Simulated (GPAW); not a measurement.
## Al2O3 in GPAW: the effect of functional

The system is Al2O3.

```
CELL_PARAMETERS angstrom
4.53868 -2.72743 -0.38826
4.70774 2.98860 0.16277
-2.40066 0.38271 4.60168
ATOMIC_POSITIONS crystal
Al 0.10589 0.25168 0.57446
Al 0.92825 0.77694 0.47308
Al 0.24635 0.07656 0.03902
Al 0.72344 0.96092 0.93193
O 0.18656 0.38082 0.38327
O 0.01128 0.95199 0.25376
O 0.62193 0.79224 0.11815
O 0.82758 0.55852 0.66429
O 0.93747 0.07359 0.76235
O 0.41125 0.17675 0.79969
```

The cell comes from a database or a generator and needn't be the stable form of this composition.

The cell isn't the ideal one: all atoms moved at random, sigma 0.1 Å a component, cell strained at random, sigma 0.06.

Alike in all runs:

* Program: GPAW 26.7.0
* Task: dielectric tensor
* Cutoff: 650 eV
* Basis: pw
* k mesh: 3 × 3 × 3
* Occupations: fermi-dirac, width 0.001 eV
* Spin: no spin polarisation

Q: One run gave: dielectric constant 2.42 mean. Which functional did it use?
A. PBE
B. RPBE
C. GLLB-SC

A: C.

| functional | potentials or basis | dielectric constant (mean) |
| --- | --- | --- |
| RPBE | the program's PAW data sets (release 1.2.1) made for this functional | 2.86 |
| GLLB-SC | the program's PAW data sets (release 1.2.1) made for this functional | 2.42 |
| PBE | GPAW PAW data sets (gpaw-data 1.2.1) | 2.92 |

Caveats: all runs use coarse meshes; the long-wavelength limit can be off by a per cent or two; a model potential gives levels but no total energy (some runs); response on these states lacks terms of the Hamiltonian (some runs).

Time and hardware: 3 timed runs behind this (inputs of 10 atoms) took 7.3 to 8 min of wall time each, on one thread of Arm Neoverse V1 or Arm Neoverse V2. The hosts were shared, so the times are rough.
